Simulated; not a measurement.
Run, Ca$_{3}$GeN

The input, for the program (plane waves, PAW):

```yaml
crystal:
  lattice:
    - [4.746135, 0.0, 0.0]
    - [0.0, 4.746135, 0.0]
    - [0.0, 0.0, 4.746135]
  atoms:
    - { symbol: "N", position: [0.5, 0.5, 0.5] }
    - { symbol: Ge, position: [0.0, 0.0, 0.0] }
    - { symbol: Ca, position: [0.0, 0.5, 0.5] }
    - { symbol: Ca, position: [0.5, 0.0, 0.5] }
    - { symbol: Ca, position: [0.5, 0.5, 0.0] }
  symmetry: { tolerance: 0.0003 }
kpoints:
  mp_grid: { grid: [7, 7, 7], shift: [0, 0, 0] }
  band_path:
    path:
      - [0.0, 0.0, 0.0]
      - [0.0, 0.5, 0.0]
      - [0.5, 0.5, 0.0]
      - [0.0, 0.0, 0.0]
      - [0.5, 0.5, 0.5]
      - [0.0, 0.5, 0.0]
      - [0.5, 0.5, 0.5]
      - [0.5, 0.5, 0.0]
    npoints: 20
magnetization:
  spin_polarized: false
scf:
  occupations: { method: fermi_dirac, width: 0.0211 }
  lower_state_search: "off"
  max_iter: 200
hamiltonian:
  pseudopotentials: { kind: paw }
  xc: pbe
basis:
  ecutwfc: 420
  fft_grid_basis: typed
output:
  forces: true
  stress: true
  eigenvalues: true
  bader: true
  populations: true
  elf: true
  write_potential: true
  volumetric_format: npy
  dos:
    e_range: [-12, 8]
    de: 0.05
    projected: { site_lists: { Ca: [Ca], Ge: [Ge], "N": ["N"] } }
checkpoint:
  read: saved_state
```

Command:

```sh
dft run input.yaml --threads 1 --pin off --max-ram 2560MiB --backend cpu --events-out ev --progress --plain --runs-dir out
```

The run starts from an earlier solution of this cell. 

Output (shortened):

```
SCF iter   1: F=—  Δρ=2.01e-3  dr2=8.50e-3
SCF iter   2: F=—  Δρ=1.02e-3  dr2=1.14e-3
SCF iter   3: F=—  Δρ=5.23e-4  dr2=5.25e-4
SCF iter   4: F=—  Δρ=1.97e-4  dr2=6.71e-5
SCF iter   5: F=—  Δρ=4.70e-5  dr2=2.47e-6
SCF iter   6: F=—  Δρ=1.31e-5  dr2=2.54e-7
SCF iter   7: F=-10133.1937 eV  Δρ=3.69e-6  dr2=2.54e-8
Free energy (F): -10133.1937 eV
Harris-Foulkes:  -10133.1937 eV  (|F-HF|=1.13e-8)
Internal energy: -10133.1863 eV  (E = F + TS)
E sigma→0 (E₀):  -10133.1900 eV
Entropy (-TS):   -0.0073 eV (-1.466 meV/atom)
Fermi energy:    7.7456 eV
--- Stress (GPa, compression-positive) ---
        2.6980       0.0000       0.0000
        0.0000       2.6980       0.0000
        0.0000       0.0000       2.6980
  P = ⅓ Tr σ = 2.6980 GPa (26.980 kbar)
--- Löwdin populations: 5 sites ---
  site symbol       q [e]
     0      N      6.7636
     1     Ge     15.7664
     2     Ca      8.4732
     3     Ca      8.4732
     4     Ca      8.4732
  spilling = 0.0214 (of n_electrons = 49.0000)
--- Bader charges: 5 sites ---
  site symbol  charge [e]  shift [e]
     0      N     -1.9136     0.0013
     1     Ge     -1.9708     0.0000
     2     Ca      1.2948     0.0004
     3     Ca      1.2948     0.0004
     4     Ca      1.2948     0.0004
```

Origin: a database entry at a rescaled volume. Caveats: many states at the Fermi level without spin polarisation, so a magnetic state may lie lower.

It took 33 s on 1 thread of Intel(R) Xeon(R) 6975P-C (Granite Rapids) (shared host), peak memory 0.54 GiB, starting from a saved density.
